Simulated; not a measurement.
# K2PaF7: ³⁹K NMR of the central transition

Cell: a COD entry, atoms as given.

Space group C2/c (No. 15); a = 13.7600, b = 6.7420, c = 8.1450 Å, β = 125.17°.

| site | Wyckoff | site symmetry | x | y | z |
| --- | --- | --- | --- | --- | --- |
| K | 8f | 1 | 0.3268 | 0.0076 | 0.2604 |
| Pa | 4e | 2 | 0.5000 | 0.5231 | 0.2500 |
| F7 | 4e | 2 | 0.5000 | 0.8485 | 0.2500 |
| F9 | 8f | 1 | 0.5744 | 0.6339 | 0.5697 |
| F13 | 8f | 1 | 0.3898 | 0.2785 | 0.0716 |
| F17 | 8f | 1 | 0.8236 | 0.1180 | 0.1478 |

One atom of each set is listed; the run and its k-mesh use a cell of 20 atoms with edges of 7.66, 7.66, 8.14 Å.

Method: Kohn–Sham DFT, PBE, plane waves and PAW, scalar-relativistic, 420 eV cutoff, Γ-centred 4×4×3 k-points, Fermi–Dirac smearing 0.02 eV.

³⁹K has I = 3/2 and Q = 60.30 mb (Pyykkö 2018); at 21.1 T its Larmor frequency is ν₀ = 42.0 MHz. Only the quadrupole interaction is simulated: positions count from each site's isotropic chemical shift, and J coupling is left out, as are shift anisotropy and dipolar coupling, which fast spinning averages.

(1) What does the ³⁹K spectrum (fast magic-angle spinning) show for each site?

## Answers

(1) 

```json
{"site": "K", "first shell": "9 F at 2.66–3.03 Å; also 1 F at 3.40 Å", "C_Q (MHz)": "-2.08", "η": "0.99", "P_Q (MHz)": "2.40", "δ_QIS (ppm)": "-81.4", "breadth (kHz)": "7.49"}
```

δ_QIS = −(ν_Q²/30ν₀²)[I(I+1) − 3/4](1 + η²/3) × 10⁶ ppm with ν_Q = 3|C_Q|/[2I(2I−1)]; it falls as 1/B₀² in ppm, and the breadth as 1/B₀ in kHz.

The largest force is 0.7 eV/Å, so the atoms aren't at the calculated equilibrium and relaxing them would move these values.

Run time: a run of the calculation behind this (20 atoms in its input) took 25 s of wall time on one thread of Intel Xeon 6975P-C (Granite Rapids). Launch command: `dft run input.yaml --threads 1 --pin off --max-ram 3072MiB --backend cpu --events-out ev --progress --plain --runs-dir out`. The host was shared, and the program was a development build.
